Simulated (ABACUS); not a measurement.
# TbSb (Fm-3m) in ABACUS: convergence with scf thr

Aim: find how far scf thr must go before the results for TbSb settle, at PBEsol. This setting moves, with any that are tied to it; all else stays.

Everything below comes from runs of ABACUS 3.10.1. Logs are shortened: lines on timing, memory, paths and dates and some standing lists are left out, and cuts for length are marked.

## Step 1: The structure

The structure is cubic, space group Fm-3m (No. 225). The conventional cell has a = 6.170 Å, b = 6.170 Å, c = 6.170 Å, α = 90.00°, β = 90.00°, γ = 90.00°. Around Tb (site symmetry m-3m) lie 6 Sb at 3.08 Å. Around Sb (site symmetry m-3m) lie 6 Tb at 3.08 Å.

## Step 2: With scf thr 0.01

INPUT reads:

```
INPUT_PARAMETERS
suffix              TbSb
calculation         scf
basis_type          pw
pseudo_dir          ./
symmetry            1
dft_functional      pbesol
ecutwfc             81
pseudo_rcut         10
nspin               2
nbands              17
ks_solver           dav
smearing_method     gauss
smearing_sigma      0.00734986
scf_thr             0.01
scf_nmax            100
mixing_type         broyden
mixing_beta         0.4
cal_force           1
cal_stress          1
kpar                4
```

STRU reads:

```
ATOMIC_SPECIES
Tb 158.9254 Tb.upf
Sb 121.7600 Sb.upf

LATTICE_CONSTANT
1.8897261246

LATTICE_VECTORS
0.0000000000 3.0850000000 3.0850000000
3.0850000000 0.0000000000 3.0850000000
3.0850000000 3.0850000000 0.0000000000

ATOMIC_POSITIONS
Direct

Tb
0.0
1
0.5000000000 0.5000000000 0.5000000000 1 1 1 mag 0

Sb
0.0
1
0.0000000000 0.0000000000 0.0000000000 1 1 1 mag 0
```

KPT reads:

```
K_POINTS
0
Gamma
6 6 6 0 0 0
```

Potentials or basis: PseudoDojo NC SR 0.4.1 PBE standard, lanthanides 3+ (f in core), plane waves.

Launch:

```console
> OMP_NUM_THREADS=1 mpirun -np 4 abacus > log
```

running log:

```text
ABACUS v3.10.1

               Atomic-orbital Based Ab-initio Computation at UStc

 ------------------------------------------------------------------------------------

 READING GENERAL INFORMATION
                           global_out_dir = OUT.TbSb/
                           global_in_card = INPUT
                               pseudo_dir = ./
                              orbital_dir =
                                    DSIZE = 4
                                    GSIZE = 1

 READING UNITCELL INFORMATION
                                    ntype = 2
                  lattice constant (Bohr) = 1.88973
              lattice constant (Angstrom) = 1

 READING ATOM TYPE 1
                               atom label = Tb
                      L=0, number of zeta = 1
                      L=1, number of zeta = 1
                      L=2, number of zeta = 1
             number of atom for this type = 1
               magnetization of element 1 = 0

 READING ATOM TYPE 2
                               atom label = Sb
                      L=0, number of zeta = 1
                      L=1, number of zeta = 1
                      L=2, number of zeta = 1
             number of atom for this type = 1
               magnetization of element 2 = 0
          Autoset magnetism for this atom = 1
          Autoset magnetism for this atom = 1

                        TOTAL ATOM NUMBER = 2
DIRECT COORDINATES
    atom                   x                   y                   z     mag                  vx                  vy                  vz
taud_Tb1            0.5000000000        0.5000000000        0.5000000000  1.0000        0.0000000000        0.0000000000        0.0000000000
taud_Sb1            0.0000000000        0.0000000000        0.0000000000  1.0000        0.0000000000        0.0000000000        0.0000000000

                          Volume (Bohr^3) = 396.271
                             Volume (A^3) = 58.7212

 Lattice vectors: (Cartesian coordinate: in unit of a_0)
                   +0              +3.085              +3.085
               +3.085                  +0              +3.085
               +3.085              +3.085                  +0
 Reciprocal vectors: (Cartesian coordinate: in unit of 2 pi/a_0)
            -0.162075           +0.162075           +0.162075
            +0.162075           -0.162075           +0.162075
            +0.162075           +0.162075           -0.162075
 The esolver type has been set to : ksdft_pw

                PAO radial cut off (Bohr) = 10

 Read in pseudopotential file is Tb.upf
                     pseudopotential type = NC
          exchange-correlation functional = PBE
                 nonlocal core correction = 1
                        valence electrons = 11
                                     lmax = 3
                           number of zeta = 4
                     number of projectors = 7
                           L of projector = 0
[... 191 lines left out ...]
                                    max q = 1084

 number of pseudo atomic orbitals for Tb is 4
WARNING: norm of atomic wavefunction # 3 of atomic type Tb is 0.999439, renormalized
WARNING: norm of atomic wavefunction # 4 of atomic type Tb is 0.999197, renormalized

 number of pseudo atomic orbitals for Sb is 3
WARNING: norm of atomic wavefunction # 3 of atomic type Sb is 0.999907, renormalized

 -------------------------------------------
 SELF-CONSISTENT
 -------------------------------------------
                                 init_chg = atomic

 PW ALGORITHM --------------- ION=   1  ELEC=   1--------------------------------

 Notice: Threshold on eigenvalues was too large.
 hsover_error=0.26 > DRHO=0.0555018
 Origin diag ethr = 0.01
 New diag ethr = 0.000213468
          total magnetism (Bohr mag/cell) = 0.0551557
       absolute magnetism (Bohr mag/cell) = 0.0559279
                        nelec for spin up = 13.0276
                      nelec for spin down = 12.9724

 Density error is 0.0561347193162
                          Error Threshold = 0.00021346849003
----------------------------------------------------------
     Energy           Rydberg                 eV
----------------------------------------------------------
 E_KohnSham     -266.7657101928      -3629.5336896389
 E_Harris       -266.7055161838      -3628.7147081312
 E_Fermi        0.7676285778         10.4441226063
----------------------------------------------------------
[... 23 lines left out ...]
 Density error is 0.00300192652973
                          Error Threshold = 5.33607930638e-05
----------------------------------------------------------
     Energy           Rydberg                 eV
----------------------------------------------------------
 E_KohnSham     -266.7736699825      -3629.6419881342
 E_KS(sigma->0) -266.7735213097      -3629.6399653364
 E_Harris       -266.8600722580      -3630.8175514002
 E_band         -19.0954328900       -259.8066930801
 E_one_elec     -89.8324811754       -1222.2336094633
 E_Hartree      56.4015794635        767.3828569028
 E_xc           -66.4437411959       -904.0134767016
 E_Ewald        -166.8987297290      -2270.7737132765
 E_entropy(-TS) -0.0002973457        -0.0040455956
 E_descf        0.0000000000         0.0000000000
 E_exx          0.0000000000         0.0000000000
 E_Fermi        0.7643669634         10.3997460651
----------------------------------------------------------

 charge density convergence is achieved
 final etot is -3629.6419881 eV
 EFERMI = 10.399746065 eV

 STATE ENERGY(eV) AND OCCUPATIONS    NSPIN == 2
SPIN UP :
 1/4 kpoint (Cartesian) = 0.0000 0.0000 0.0000 (4909 pws)
       1       -35.1936     0.00462963
       2       -17.3343     0.00462963
       3       -17.3343     0.00462963
       4       -17.2944     0.00462963
       5       -17.2944     0.00462963
       6       -17.2944     0.00462963
[... 9 lines left out ...]
      16        12.3845        0.00000
[... 44 lines left out ...]
       4       -17.2939      0.0185185
       5       -17.2911      0.0185185
       6       -17.2911      0.0185185
[... 9 lines left out ...]
      16        13.9177        0.00000
      17        14.0641        0.00000

SPIN DOWN :
 1/4 kpoint (Cartesian) = 0.0000 0.0000 0.0000 (4909 pws)
       1       -35.1100     0.00462963
       2       -17.2330     0.00462963
       3       -17.2330     0.00462963
       4       -17.1930     0.00462963
       5       -17.1930     0.00462963
       6       -17.1930     0.00462963
[... 9 lines left out ...]
      16        12.4284        0.00000
[... 6 lines left out ...]
       4       -17.1929      0.0370370
       5       -17.1922      0.0370370
       6       -17.1922      0.0370370
[... 9 lines left out ...]
      16        12.2827        0.00000
      17        14.1325        0.00000

[... levels at 2 further k points ...]

------------------------------------------------------------------------------------------
 TOTAL-FORCE (eV/Angstrom)
------------------------------------------------------------------------------------------
                       Tb1         0.0000000000         0.0000000000         0.0000000000
                       Sb1         0.0000000000         0.0000000000         0.0000000000
------------------------------------------------------------------------------------------

----------------------------------------------------------------
 TOTAL-STRESS (KBAR)
----------------------------------------------------------------
       -67.0661842512         0.0000000000         0.0000000000
         0.0000000000       -67.0661842512        -0.0000000000
         0.0000000000        -0.0000000000       -67.0661842512
----------------------------------------------------------------
 TOTAL-PRESSURE: -67.066184 KBAR

 --------------------------------------------
 !FINAL_ETOT_IS -3629.6419881341844302 eV
 --------------------------------------------
```

Wall time 5.9 s (4 MPI ranks of Intel Xeon Platinum 8488C (Sapphire Rapids), shared host); peak memory 0.48 GiB.

Results:

- Free energy: -3629.6420 eV
- Band gap on the k mesh: none (metal or under the smearing width)
- Net moment: 0.02 μB per cell
- Absolute moment: 0.02 μB per cell

## Step 3: With scf thr 0.001

INPUT, as its differences from that of step 2:

```diff
@@ -14,3 +14,3 @@
 smearing_sigma      0.00734986
-scf_thr             0.01
+scf_thr             0.001
 scf_nmax            100
```

STRU is that of step 2.

KPT is that of step 2.

Potentials or basis: PseudoDojo NC SR 0.4.1 PBE standard, lanthanides 3+ (f in core), plane waves.

Launch:

```console
> OMP_NUM_THREADS=1 mpirun -np 4 abacus > log
```

Wall time 6.9 s (4 MPI ranks of Intel Xeon Platinum 8488C (Sapphire Rapids), shared host); peak memory 0.48 GiB.

What came out:

```yaml
Free_energy: -3629.6483 eV
Band_gap_on_the_k_mesh: none (metal or under the smearing width)
Net_moment: 0.01 μB per cell
Absolute_moment: 0.01 μB per cell
```

## Step 4: With scf thr 0.0001

INPUT, as its differences from that of step 3:

```diff
@@ -14,3 +14,3 @@
 smearing_sigma      0.00734986
-scf_thr             0.001
+scf_thr             0.0001
 scf_nmax            100
```

STRU is that of step 3.

KPT is that of step 3.

Launch:

```console
> OMP_NUM_THREADS=1 mpirun -np 4 abacus > log
```

Wall time 8.2 s (4 MPI ranks of Intel Xeon Platinum 8488C (Sapphire Rapids), shared host); peak memory 0.48 GiB.

What came out:

| Item | Value |
| --- | --- |
| Free energy | -3629.6488 eV |
| Band gap on the k mesh | none (metal or under the smearing width) |
| Net moment | -0.01 μB per cell |
| Absolute moment | 0.01 μB per cell |

## Step 5: With scf thr 1e-05

INPUT, as its differences from that of step 4:

```diff
@@ -14,3 +14,3 @@
 smearing_sigma      0.00734986
-scf_thr             0.0001
+scf_thr             1e-05
 scf_nmax            100
```

STRU is that of step 4.

KPT is that of step 4.

Launch:

```console
> OMP_NUM_THREADS=1 mpirun -np 4 abacus > log
```

Wall time 9.4 s (4 MPI ranks of Intel Xeon Platinum 8488C (Sapphire Rapids), shared host); peak memory 0.52 GiB.

What came out:

```yaml
Free_energy: -3629.6489 eV
Band_gap_on_the_k_mesh: none (metal or under the smearing width)
Net_moment: 0.00 μB per cell
Absolute_moment: 0.00 μB per cell
```

## Step 6: With scf thr 1e-06

INPUT, as its differences from that of step 5:

```diff
@@ -14,3 +14,3 @@
 smearing_sigma      0.00734986
-scf_thr             1e-05
+scf_thr             1e-06
 scf_nmax            100
```

STRU is that of step 5.

KPT is that of step 5.

Potentials or basis: PseudoDojo NC SR 0.4.1 PBE standard, lanthanides 3+ (f in core), plane waves.

Launch:

```console
> OMP_NUM_THREADS=1 mpirun -np 4 abacus > log
```

It took 12 s on 4 MPI ranks of Intel Xeon Platinum 8488C (Sapphire Rapids), shared host; peak memory 0.52 GiB.

The run converged. Its results:

| Quantity | Value |
| --- | --- |
| Free energy | -3629.6490 eV |
| Band gap on the k mesh | none (metal or under the smearing width) |
| Net moment | 0.00 μB per cell |
| Absolute moment | 0.00 μB per cell |

## Step 7: With scf thr 1e-07

INPUT, as its differences from that of step 6:

```diff
@@ -14,3 +14,3 @@
 smearing_sigma      0.00734986
-scf_thr             1e-06
+scf_thr             1e-07
 scf_nmax            100
```

STRU is that of step 6.

KPT is that of step 6.

Launch:

```console
> OMP_NUM_THREADS=1 mpirun -np 4 abacus > log
```

Run time: 12 s. Hardware: 4 MPI ranks of Intel Xeon Platinum 8488C (Sapphire Rapids), shared host; peak memory 0.52 GiB.

It converged, with:

```
Free energy            : -3629.6490 eV
Band gap on the k mesh : none (metal or under the smearing width)
Net moment             : 0.00 μB per cell
Absolute moment        : 0.00 μB per cell
```

## Step 8: With scf thr 1e-08

INPUT, as its differences from that of step 7:

```diff
@@ -14,3 +14,3 @@
 smearing_sigma      0.00734986
-scf_thr             1e-07
+scf_thr             1e-08
 scf_nmax            100
```

STRU is that of step 7.

KPT is that of step 7.

Launch:

```console
> OMP_NUM_THREADS=1 mpirun -np 4 abacus > log
```

Wall time 14 s (4 MPI ranks of Intel Xeon Platinum 8488C (Sapphire Rapids), shared host); peak memory 0.52 GiB.

The run converged. Its results:

* Free energy: -3629.6490 eV
* Band gap on the k mesh: none (metal or under the smearing width)
* Net moment: 0.00 μB per cell
* Absolute moment: 0.00 μB per cell

## Step 9: With scf thr 1e-10

INPUT, as its differences from that of step 8:

```diff
@@ -14,3 +14,3 @@
 smearing_sigma      0.00734986
-scf_thr             1e-08
+scf_thr             1e-10
 scf_nmax            100
```

STRU is that of step 8.

KPT is that of step 8.

Potentials or basis: PseudoDojo NC SR 0.4.1 PBE standard, lanthanides 3+ (f in core), plane waves.

Launch:

```console
> OMP_NUM_THREADS=1 mpirun -np 4 abacus > log
```

Run time: 17 s. Hardware: 4 MPI ranks of Intel Xeon Platinum 8488C (Sapphire Rapids), shared host; peak memory 0.56 GiB.

The run converged. Its results:

- Free energy: -3629.6490 eV
- Band gap on the k mesh: none (metal or under the smearing width)
- Net moment: 0.00 μB per cell
- Absolute moment: 0.00 μB per cell

## Step 10: Result

| scf thr | energy less the tightest run, at zero smearing (meV/atom) | absolute moment (μB) | SCF cycles | CPU time (s) |
| --- | --- | --- | --- | --- |
| 0.01 | 3.50 | 0.02 | 3 | 23 |
| 0.001 | 0.30 | 0.01 | 4 | 27 |
| 0.0001 | 0.06 | 0.01 | 5 | 32 |
| 1e-05 | 0.02 | 0.00 | 6 | 37 |
| 1e-06 | 0.00 | 0.00 | 8 | 47 |
| 1e-07 | 0.00 | 0.00 | 8 | 47 |
| 1e-08 | 0.00 | 0.00 | 10 | 57 |
| 1e-10 | 0.00 | 0.00 | 12 | 68 |

Against the tightest run, the energy stays within 1 meV/atom from 0.001 on; the absolute moment stays within 0.02 μB from 0.01 on. The tightest run that finished is the yardstick and may itself not be fully converged.

Caveats: the magnetic or orbital state may not be the lowest; all typed moments are zero, and the program then starts from 1 μB on every atom; spin-orbit coupling is left out, which moves the levels of the heavy elements; the 4f electrons are frozen in the core as for a trivalent ion, so they carry no moment and show no levels.
